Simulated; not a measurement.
Input and command of a calculation (plane waves; scalar-relativistic PAW potentials unless the input names others):

```yaml
crystal:
  lattice:
    - [11.2, 0.0, 0.0]
    - [0.0, 13.8, 0.0]
    - [0.0, 0.0, 4.2917714009]
  atoms:
    - { symbol: Ta, position: [0.5915758829, 0.5, 0.0] }
    - { symbol: C, position: [0.3812010542, 0.5, 0.0] }
    - { symbol: Ta, position: [0.5887753165, 0.3506615548, 0.5] }
    - { symbol: Ta, position: [0.5887753165, 0.6493384452, 0.5] }
    - { symbol: C, position: [0.403072927, 0.3332297264, 0.5] }
    - { symbol: C, position: [0.403072927, 0.6667702736, 0.5] }
    - { symbol: Ta, position: [0.4084241171, 0.5, 0.5] }
    - { symbol: C, position: [0.6187989458, 0.5, 0.5] }
    - { symbol: Ta, position: [0.4112246835, 0.3506615548, 0.0] }
    - { symbol: Ta, position: [0.4112246835, 0.6493384452, 0.0] }
    - { symbol: C, position: [0.596927073, 0.3332297264, 0.0] }
    - { symbol: C, position: [0.596927073, 0.6667702736, 0.0] }
basis:
  ecutwfc: 420
kpoints:
  mp_grid: { grid: [1, 1, 12] }
hamiltonian:
  xc: pbe
scf:
  occupations: { method: fixed }
  max_iter: 75
output:
  forces: true
  eigenvalues: true
  stress: true
```

```bash
dft run input.yaml --threads 4 --pin off --max-ram 11264MiB --backend cpu --events-out ev --progress --plain --runs-dir out
```

Abridged log:
```
Pseudopotentials: kind: paw
Pseudopotential: Ta, paw, valence charge 13, recommended cutoff 420 eV (normal)
Pseudopotential: C, paw, valence charge 4, recommended cutoff 420 eV (normal)
Functional definition: PBE
Crystal: 12 atoms, lattice volume = 663.336 Å³
Basis set: ecut = 420 eV, 12961 PW (Γ), exchange–correlation on 150×192×60 points (8 copies of the dense FFT grid, shifted against one another)
Bands: 63, of which v1, the nominal top of the filled ones, is band 51 counted from 1 (50 counted from 0)
Symmetry: 8 space group operations
Space group: Pmma (ITA 51), of the structure as read, at distance tolerance 8.7e-5 Å
k-points: 7 of 12
Initial density: superposition of atomic densities (neutral atoms: chi_scale 0, normalization atom), corrected by the library's trained network
Initial wavefunctions: pseudopotential atomic-orbital guess
Functional: x = pbe(κ = 0.804, μ = 0.21951497), c = pbe(β = 0.06672455)
SCF iter   1: F=—  HF=-61093.295625 eV  |F-HF|=—  |Δ(HF+E_count)|=         —  Δρ=7.42e-3  dr2=1.30e0  ethr=1.77e-3  ⟨swp⟩=6.3  Hψ=1856  notcnv=0  defer=64
SCF iter   2: F=—  HF=-61093.223721 eV  |F-HF|=—  |Δ(HF+E_count)|=   7.19e-2  Δρ=6.28e-3  dr2=9.20e-1  ethr=1.28e-3  ⟨swp⟩=2.7  Hψ=676  notcnv=0  defer=70
SCF iter   3: F=—  HF=-61093.139696 eV  |F-HF|=—  |Δ(HF+E_count)|=   8.40e-2  Δρ=2.63e-3  dr2=6.70e-2  ethr=9.02e-4  ⟨swp⟩=2.4  Hψ=562  notcnv=0  defer=69
SCF iter   4: F=—  HF=-61093.139797 eV  |F-HF|=—  |Δ(HF+E_count)|=   1.01e-4  Δρ=7.39e-4  dr2=6.60e-3  ethr=6.57e-5  ⟨swp⟩=2.4  Hψ=684  notcnv=0  defer=69
SCF iter   5: F=—  HF=-61093.141552 eV  |F-HF|=—  |Δ(HF+E_count)|=   1.75e-3  Δρ=3.59e-4  dr2=1.64e-3  ethr=6.47e-6  ⟨swp⟩=2.9  Hψ=770  notcnv=0  defer=69
SCF iter   6: F=—  HF=-61093.141620 eV  |F-HF|=—  |Δ(HF+E_count)|=   6.76e-5  Δρ=1.74e-4  dr2=2.95e-4  ethr=1.60e-6  ⟨swp⟩=2.0  Hψ=617  notcnv=0  defer=69
SCF iter   7: F=—  HF=-61093.141595 eV  |F-HF|=—  |Δ(HF+E_count)|=   2.50e-5  Δρ=5.79e-5  dr2=2.34e-5  ethr=2.90e-7  ⟨swp⟩=2.4  Hψ=609  notcnv=0  defer=69
SCF iter   8: F=—  HF=-61093.141612 eV  |F-HF|=—  |Δ(HF+E_count)|=   1.69e-5  Δρ=2.33e-5  dr2=2.76e-6  ethr=2.30e-8  ⟨swp⟩=2.9  Hψ=718  notcnv=0  defer=68
SCF iter   9: F=—  HF=-61093.141613 eV  |F-HF|=—  |Δ(HF+E_count)|=   1.42e-6  Δρ=5.32e-6  dr2=1.75e-7  ethr=2.71e-9  ⟨swp⟩=2.4  Hψ=614  notcnv=0  defer=68
SCF iter  10: F=-61093.141613 eV  HF=-61093.141613 eV  |F-HF|=3.86e-10  |Δ(HF+E_count)|=   1.68e-7  Δρ=1.13e-6  dr2=1.12e-8  ethr=9.80e-11  ⟨swp⟩=24.3  Hψ=2834  notcnv=0
SCF 1 converged in 10 iterations: F = -61093.141613 eV  dr2 = 1.12e-8
SCF converged after 10 iterations
Free energy (F): -61093.141613 eV
Harris-Foulkes:  -61093.141613 eV  (|F-HF|=3.86e-10)
Internal energy: -61093.141613 eV  (E = F + TS)
E sigma→0 (E₀):  -61093.141613 eV
Fermi energy:    2.184248 eV
--- Forces (eV/Å), atoms counted from 1 ---
  atom   1  Ta    -0.80504446     0.00000000     0.00000000
  atom   2  C     -0.27449458     0.00000000     0.00000000
  atom   3  Ta     0.17589968    -0.16805808     0.00000000
  atom   4  Ta     0.17589968     0.16805808     0.00000000
  atom   5  C      0.64437202     0.39159721     0.00000000
  atom   6  C      0.64437202    -0.39159721     0.00000000
  atom   7  Ta     0.80504446     0.00000000     0.00000000
  atom   8  C      0.27449458     0.00000000     0.00000000
  atom   9  Ta    -0.17589968    -0.16805808     0.00000000
  atom  10  Ta    -0.17589968     0.16805808     0.00000000
  atom  11  C     -0.64437202     0.39159721     0.00000000
  atom  12  C     -0.64437202    -0.39159721     0.00000000
--- Stress (GPa, compression-positive) ---
       -0.727620       0.000000       0.000000
        0.000000      -0.529890       0.000000
        0.000000       0.000000       1.997917
  P = ⅓ Tr σ = 0.2468 GPa (2.468 kbar)
```

**Question.** What should be changed?

**Answer.** The fault is fixed occupations on a metal: they fill the same number of bands at every k-point, while the true filling differs from point to point (scf.occupations: {"method": "gaussian", "width": 0.05} → {"method": "fixed"}, the first being the value of the sound run). Setting it back cures it. The log, from which this was withheld above, says: «WARN: a fill by count may have filled part of one level: at k-index 6 the highest filled band, 2.184248 eV, and the lowest empty band, 2.184248 eV, stand 6.661e-15 eV apart, within the solve's uncertainty, 3.162e-4 eV. If they are one level, whatever splits it, however little, can move the result. A smearing (`scf.occupations.method` with a `width`) well over the split that the run's distortions make …» The run converged all the same, with an energy at zero smearing 79.83 meV/atom above the reference's, pressure 0.25 GPa (averaged over a cell that holds vacuum), largest force 0.805 eV/Å, no gap on the mesh, so convergence alone doesn't show that an input is right. A reference run on usual settings, whose relaxation ended at this geometry, converged, and the end of its own relaxation has pressure -0.01 GPa (averaged over a cell that holds vacuum), largest force 0.009 eV/Å, no gap on the mesh.

The run took 6.1 s on 4 threads of Intel(R) Xeon(R) Platinum 8488C (Sapphire Rapids), on a shared host, peak memory 1.4 GiB.